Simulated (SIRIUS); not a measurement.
Crystal: MgSc.

```xyz
2
Lattice="3.5965 0.0000 0.0000 0.0000 3.5965 0.0000 0.0000 0.0000 3.5965" Properties=species:S:1:pos:R:3 pbc="T T T"
Sc    1.7982    1.7982    1.7982
Mg    0.0000    0.0000    0.0000
```

The cell comes from a database or a generator and needn't be the stable form of this composition.

* Program: SIRIUS 7.10.0
* Task: single point
* Functional: PBE
* Potentials or basis: PseudoDojo 0.4.1 PBE standard (scalar relativistic)
* Cutoff: 1152 eV
* Density cutoff: 4606 eV
* k mesh: 7 × 7 × 7
* Occupations: fermi-dirac, width 0.05 eV
* Spin: no spin polarisation

On this cell: pressure 0.0 GPa; largest force zero by symmetry; band gap on the k mesh none (metal or under the smearing width).

The same run follows on a disturbed copy (atoms moved at random, drawn with an rms of 0.05 Å):

```
Sc Mg
1.0
     3.59645    0.00000    0.00000
     0.00000    3.59645    0.00000
     0.00000    0.00000    3.59645
Sc Mg
1 1
Direct
  0.50614 0.48885 0.50678
  0.00351 0.00586 0.99669
```

What does the disturbed cell give?

The energy (extrapolated to zero smearing) moves by +5.0 meV/atom; pressure 0.1 GPa; largest force 0.284 eV/Å; band gap on the k mesh none (metal or under the smearing width).

Forces in eV/Å, atoms in the order of the input:
```
Sc  -0.037  0.236 -0.141
Mg   0.033 -0.242  0.145
```

Stress tensor (GPa, compression positive):
```
 0.12 -0.02  0.01
-0.02  0.05 -0.07
 0.01 -0.07  0.10
```

Time and hardware: of two timed runs behind this (PBE single point; inputs of 2 atoms), the shorter took 35 s of wall time and the longer 4.6 min, on one thread of Arm Neoverse V2. The hosts were shared with other jobs, which can slow a run.
